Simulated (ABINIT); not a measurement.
Li2Se:

```
Se Li
1.0
     0.00000    3.00250    3.00250
     3.00250    0.00000    3.00250
     3.00250    3.00250    0.00000
Se Li
1 2
Direct
  0.00000 0.00000 0.00000
  0.75000 0.75000 0.75000
  0.25000 0.25000 0.25000
```

Base run:

- Program: ABINIT 10.8.3 (patched build)
- Functional: TB-mBJ
- Potentials or basis: JTH PAW LDA v2.0
- Cutoff: 490 eV
- k mesh: 8 × 8 × 8
- Occupations: fermi-dirac, width 0.05 eV
- Spin: no spin polarisation

Its results: band gap on the k mesh 4.28 eV, indirect (least direct gap 4.80 eV).

**Question.** The run is repeated on the same cell with these changes: functional from TB-mBJ to LDA; cutoff from 490 eV to 408 eV; fine-grid cutoff from 979.61 eV to 816.342 eV. What comes out?

**Answer.** Band gap on the k mesh 2.80 eV, indirect (least direct gap 3.19 eV).

Caveats: the constant c of TB-mBJ comes from the pseudo density here, which moves gaps by up to 0.3 eV between sets of potentials (some runs).

Not every run made on this cell is shown here.

Wall time of the runs with 3 atoms in the input: LDA band structure, 13 s; TB-mBJ band structure, 1.7 min. They ran on 4 MPI ranks of AMD EPYC 7R43 (Zen 3). Launch command: `mpirun --bind-to none -np 4 abinit run.abi > log 2>&1`. This isn't a like-for-like benchmark. The hosts were shared with other jobs.
